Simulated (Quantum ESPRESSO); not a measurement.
# ZnPt3 (P1) in Quantum ESPRESSO: single point with BEEF-vdW

Aim: the single point of ZnPt3 with BEEF-vdW.

Program: Quantum ESPRESSO 7.5. These are calculated values, not measurements. Logs are shortened: lines on timing, memory, paths and dates and some standing lists are left out, and cuts for length are marked.

## 1. Starting point

The typed cell holds 4 atoms: a = 3.893 Å, b = 3.893 Å, c = 3.893 Å, α = 90.00°, β = 90.00°, γ = 90.00°.

## 2. Single point, BEEF-vdW

Input file run.py:

```python
import numpy as np
from ase.calculators.espresso import Espresso, EspressoProfile
from ase.io import read

atoms = read('ZnPt3.xyz')

input_data = {
    'control': {'calculation': 'scf', 'prefix': 'pwscf', 'outdir': './tmp', 'tprnfor': True, 'tstress': True, 'disk_io': 'nowf'},
    'system': {'ecutwfc': 36.0, 'ecutrho': 216.0, 'nbnd': 30, 'input_dft': 'beef-vdw', 'occupations': 'smearing', 'smearing': 'gaussian', 'degauss': 0.00999582},
    'electrons': {'conv_thr': 8e-10, 'electron_maxstep': 120, 'mixing_beta': 0.5},
}
pseudopotentials = {'Zn': 'Zn.GGA_PBE-JTH.UPF', 'Pt': 'Pt.GGA_PBE-JTH.UPF'}
profile = EspressoProfile(command='pw.x', pseudo_dir='pseudo')
dft = Espresso(profile=profile, input_data=input_data, pseudopotentials=pseudopotentials, kpts=(7, 7, 7), koffset=(0, 0, 0))
atoms.calc = dft

print(f'energy {atoms.get_potential_energy():.8f} eV')
print('forces (eV/A)')
print(np.round(atoms.get_forces(), 6))
print('stress (eV/A^3, Voigt)')
print(np.round(atoms.get_stress(), 8))
print(f'Fermi level {dft.get_fermi_level():.4f} eV')
```

Input file ZnPt3.xyz:

```xyz
4
Lattice="3.8930000000 0.0000000000 0.0000000000 0.0000000000 3.8930000000 0.0000000000 0.0000000000 0.0000000000 3.8930000000" Properties=species:S:1:pos:R:3 pbc="T T T"
Zn     0.0189754942      3.8656331832      3.8257989172
Pt     0.0189754942      1.9191331832      1.8792989172
Pt     1.9654754942      3.8656331832      1.8792989172
Pt     1.8895735175      2.0286004892      0.2016032873
```

Potentials or basis: JTH 2.0 PBE.

Started as:

```
OMP_NUM_THREADS=1 python run.py
```

What it wrote:

```text
energy -34865.32323130 eV
forces (eV/A)
[[-0.247461  0.347864 -0.295268]
 [-0.923    -0.175912  2.457153]
 [ 0.125404  1.345723  2.564487]
 [ 1.045058 -1.517675 -4.726373]]
stress (eV/A^3, Voigt)
[-0.10788077 -0.11012842 -0.11149647 -0.02236173  0.01501647 -0.00026443]
Fermi level 16.5101 eV
```

espresso.pwi:

```text
&CONTROL
   calculation      = 'scf'
   tstress          = .true.
   tprnfor          = .true.
   outdir           = './tmp'
   prefix           = 'pwscf'
   disk_io          = 'nowf'
   pseudo_dir       = 'pseudo'
/
&SYSTEM
   nbnd             = 30
   ecutwfc          = 36.0
   ecutrho          = 216.0
   occupations      = 'smearing'
   degauss          = 0.00999582
   smearing         = 'gaussian'
   input_dft        = 'beef-vdw'
   ntyp             = 2
   nat              = 4
   ibrav            = 0
/
&ELECTRONS
   electron_maxstep = 120
   conv_thr         = 8e-10
   mixing_beta      = 0.5
/
&IONS
/
&CELL
/
&FCP
/
&RISM
/
ATOMIC_SPECIES
Zn 65.38 Zn.GGA_PBE-JTH.UPF
Pt 195.084 Pt.GGA_PBE-JTH.UPF

K_POINTS automatic
7 7 7  0 0 0

CELL_PARAMETERS angstrom
3.89300000000000 0.00000000000000 0.00000000000000
0.00000000000000 3.89300000000000 0.00000000000000
0.00000000000000 0.00000000000000 3.89300000000000

ATOMIC_POSITIONS angstrom
Zn 0.0189754942 3.8656331832 3.8257989172  
Pt 0.0189754942 1.9191331832 1.8792989172  
Pt 1.9654754942 3.8656331832 1.8792989172  
Pt 1.8895735175 2.0286004892 0.2016032873
```

espresso.pwo:

```text
This program is part of the open-source Quantum ESPRESSO suite
     for quantum simulation of materials; please cite
         "P. Giannozzi et al., J. Phys.:Condens. Matter 21 395502 (2009);
         "P. Giannozzi et al., J. Phys.:Condens. Matter 29 465901 (2017);
         "P. Giannozzi et al., J. Chem. Phys. 152 154105 (2020);
     in publications or presentations arising from this work. More details at

Warning: card &CELL ignored
Warning: card &FCP ignored
Warning: card &RISM ignored

     file Zn.GGA_PBE-JTH.UPF: wavefunction(s)  0S 0P 0P 3D 0D renormalized
     file Pt.GGA_PBE-JTH.UPF: wavefunction(s)  6S 0S 6P 0P 5D 0D renormalized

     **************************************************************************
     Initializing libbeef V0.1.2 with the BEEF-vdW functional.
     Citation: Wellendorff et al., PRB 85, 235149 (2012).
     **************************************************************************

     IMPORTANT: XC functional enforced from input :
     Exchange-correlation= BEEF-VDW
                           (   1   4  43  14   2   0   0)
     Any further DFT definition will be discarded
     Please, verify this is what you really want

     G-vector sticks info
     --------------------
     sticks:   dense  smooth     PW     G-vecs:    dense   smooth      PW
     Sum         941     621    185                21367    11633    1935

     Using Slab Decomposition

     bravais-lattice index     =            0
     lattice parameter (alat)  =       7.3567  a.u.
     unit-cell volume          =     398.1528 (a.u.)^3
     number of atoms/cell      =            4
     number of atomic types    =            2
     number of electrons       =        42.00
     number of Kohn-Sham states=           30
     kinetic-energy cutoff     =      36.0000  Ry
     charge density cutoff     =     216.0000  Ry
     scf convergence threshold =      8.0E-10
     mixing beta               =       0.5000
     number of iterations used =            8  plain     mixing
     Exchange-correlation= BEEF-VDW
                           (   1   4  43  14   2   0   0)

     celldm(1)=   7.356704  celldm(2)=   0.000000  celldm(3)=   0.000000
     celldm(4)=   0.000000  celldm(5)=   0.000000  celldm(6)=   0.000000

     crystal axes: (cart. coord. in units of alat)
               a(1) = (   1.000000   0.000000   0.000000 )
               a(2) = (   0.000000   1.000000   0.000000 )
               a(3) = (   0.000000   0.000000   1.000000 )

     reciprocal axes: (cart. coord. in units 2 pi/alat)
               b(1) = (  1.000000  0.000000  0.000000 )
               b(2) = (  0.000000  1.000000  0.000000 )
               b(3) = (  0.000000  0.000000  1.000000 )

     PseudoPot. # 1 for Zn read from file:
     Zn.GGA_PBE-JTH.UPF
     Pseudo is Projector augmented-wave + core cor, Zval = 12.0
     Generated using ATOMPAW code
     Shape of augmentation charge: SINC**2
     Using radial grid of 1049 points,  6 beta functions with:
                l(1) =   0
                l(2) =   0
                l(3) =   1
                l(4) =   1
                l(5) =   2
                l(6) =   2
     Q(r) pseudized with 0 coefficients

     PseudoPot. # 2 for Pt read from file:
     Pt.GGA_PBE-JTH.UPF
     Pseudo is Projector augmented-wave + core cor, Zval = 10.0
     Generated using ATOMPAW code
     Shape of augmentation charge: SINC**2
     Using radial grid of 1126 points,  6 beta functions with:
                l(1) =   0
                l(2) =   0
                l(3) =   1
                l(4) =   1
                l(5) =   2
                l(6) =   2
     Q(r) pseudized with 0 coefficients

     atomic species   valence    mass     pseudopotential
     Zn               12.00    65.38000     Zn( 1.00)
     Pt               10.00   195.08400     Pt( 1.00)

     No symmetry found

   Cartesian axes

     site n.     atom                  positions (alat units)
         1        Zn     tau(   1) = (   0.0048743   0.9929702   0.9827380  )
         2        Pt     tau(   2) = (   0.0048743   0.4929702   0.4827380  )
         3        Pt     tau(   3) = (   0.5048743   0.9929702   0.4827380  )
         4        Pt     tau(   4) = (   0.4853772   0.5210893   0.0517861  )

     number of k points=   172  Gaussian smearing, width (Ry)=  0.0100

     Number of k-points >= 100: set verbosity='high' to print them.

     Dense  grid:    21367 G-vectors     FFT dimensions: (  36,  36,  36)

     Smooth grid:    11633 G-vectors     FFT dimensions: (  30,  30,  30)

     Initial potential from superposition of free atoms

     starting charge      41.9993, renormalised to      42.0000

     %%%%%%%%%%%%%%%%%%%%%%%%%%%%%%%%%%%%%%%%%%%%%%%%%%%%%%%%%%%%%%%%%%%%%%%%
     %                                                                      %
     % You are using vdW-DF, which was implemented by the Thonhauser group. %
     % Please cite the following two papers that made this development      %
     % possible and the two reviews that describe the various versions:     %
     %                                                                      %
     %   T. Thonhauser et al., PRL 115, 136402 (2015).                      %
     %   T. Thonhauser et al., PRB 76, 125112 (2007).                       %
     %   K. Berland et al., Rep. Prog. Phys. 78, 066501 (2015).             %
     %   D.C. Langreth et al., J. Phys.: Condens. Matter 21, 084203 (2009). %
     %                                                                      %
     % If you are calculating stress with vdW-DF, please also cite:         %
     %                                                                      %
     %   R. Sabatini et al., J. Phys.: Condens. Matter 24, 424209 (2012).   %
     %                                                                      %
     %%%%%%%%%%%%%%%%%%%%%%%%%%%%%%%%%%%%%%%%%%%%%%%%%%%%%%%%%%%%%%%%%%%%%%%%

     %%%%%%%%%%%%%%%%%%%%%%%%%%%%%%%%%%%%%%%%%%%%%%%%%%%%%%%%%%%%%%%%%%%%%%%%
     %                                                                      %
     %  vdW-DF NEWS:                                                        %
     %                                                                      %
     %  * vdW-DF3 is now available. DOI: 10.1021/acs.jctc.0c00471           %
     %    use with input_dft = 'vdW-DF3-opt1' or 'vdW-DF3-opt2'             %
     %                                                                      %
     %  * Unscreened and range-separated hybrid vdW-DF-cx functionals       %
     %    DOI: 10.1063/1.4986522 and 10.1088/1361-648X/ac2ad2               %
     %    use with input_dft = 'vdW-DF-cx0'    and 'vdW-DF-ahcx'            %
     %  * Unscreened and range-separated hybrid vdW-DF2-b86r functionals    %
     %    DOI: 10.1063/1.4986522 and DOI: 10.1103/PhysRevX.12.041003        %
     %    use with input_dft = 'vdW-DF2-br0' and 'vdW-DF2-ahbr'             %
     %                                                                      %
     %%%%%%%%%%%%%%%%%%%%%%%%%%%%%%%%%%%%%%%%%%%%%%%%%%%%%%%%%%%%%%%%%%%%%%%%

     Starting wfcs are   72 randomized atomic wfcs

     Self-consistent Calculation

     iteration #  1     ecut=    36.00 Ry     beta= 0.50
     Davidson diagonalization with overlap
     ethr =  1.00E-02,  avg # of iterations =  4.3

     Threshold (ethr) on eigenvalues was too large:
     Diagonalizing with lowered threshold

     Davidson diagonalization with overlap
     c_bands:  1 eigenvalues not converged
     ethr =  1.86E-04,  avg # of iterations =  7.8

     total energy              =   -2562.53416705 Ry
     estimated scf accuracy    <       0.09222630 Ry

     iteration #  2     ecut=    36.00 Ry     beta= 0.50
     Davidson diagonalization with overlap
     ethr =  2.20E-04,  avg # of iterations =  2.3

     total energy              =   -2562.53811676 Ry
     estimated scf accuracy    <       0.02235616 Ry

     iteration #  3     ecut=    36.00 Ry     beta= 0.50
     Davidson diagonalization with overlap
     ethr =  5.32E-05,  avg # of iterations =  5.0
[... 71 lines left out ...]
     total energy              =   -2562.55421652 Ry
     estimated scf accuracy    <       0.00000007 Ry

     iteration # 12     ecut=    36.00 Ry     beta= 0.50
     Davidson diagonalization with overlap
     ethr =  1.73E-10,  avg # of iterations =  2.2

     total energy              =   -2562.55421653 Ry
     estimated scf accuracy    <          4.3E-09 Ry

     iteration # 13     ecut=    36.00 Ry     beta= 0.50
     Davidson diagonalization with overlap
     ethr =  1.02E-11,  avg # of iterations =  7.0

     End of self-consistent calculation

     Number of k-points >= 100: set verbosity='high' to print the bands.

     the Fermi energy is    16.5101 ev

!    total energy              =   -2562.55421654 Ry
     total all-electron energy =     -2562.554217 Ry
     estimated scf accuracy    <          2.3E-10 Ry
     smearing contrib. (-TS)   =      -0.00297099 Ry
     internal energy E=F+TS    =   -2562.55124554 Ry

     The total energy is F=E-TS. E is the sum of the following terms:
     one-electron contribution =      -4.27298085 Ry
     hartree contribution      =      42.18408977 Ry
     xc contribution           =     -47.55206488 Ry
     ewald contribution        =    -274.77841236 Ry
     one-center paw contrib.   =   -2278.13187722 Ry

     convergence has been achieved in  13 iterations

     Forces acting on atoms (cartesian axes, Ry/au):

     atom    1 type  1   force =    -0.00962470    0.01352977   -0.01148411
     atom    2 type  2   force =    -0.03589900   -0.00684190    0.09556806
     atom    3 type  2   force =     0.00487743    0.05234030    0.09974269
     atom    4 type  2   force =     0.04064627   -0.05902818   -0.18382665

     Total force =     0.250034     Total SCF correction =     0.000029

     Computing stress (Cartesian axis) and pressure

          total   stress  (Ry/bohr**3)                   (kbar)     P=      175.98
   0.00117497   0.00000288  -0.00016355          172.84        0.42      -24.06
   0.00000288   0.00119945   0.00024355            0.42      176.44       35.83
  -0.00016355   0.00024355   0.00121435          -24.06       35.83      178.64

=------------------------------------------------------------------------------=
   JOB DONE.
=------------------------------------------------------------------------------=
```

It took 3 min on 1 thread of Intel Xeon 6975P-C (Granite Rapids), shared host; peak memory 0.24 GiB.

Results:

- Free energy: -34865.3263 eV
- Largest force: 5.073 eV/Å
- Band gap on the k mesh: none (metal or under the smearing width)

Forces in eV/Å, atoms in the order of the input:
```
Zn  -0.247  0.348 -0.295
Pt  -0.923 -0.176  2.457
Pt   0.125  1.346  2.564
Pt   1.045 -1.518 -4.726
```

Caveat: the potentials were made for another functional, which shifts forces and pressure; the cutoff is too short for stress, so the log's stress isn't used; the cutoff is low for these files, which shifts pressure and relaxed volume; the cutoff lies well under what these potentials need, so the values aren't converged. The run has no spin-orbit coupling, so splittings on Pt are missing.
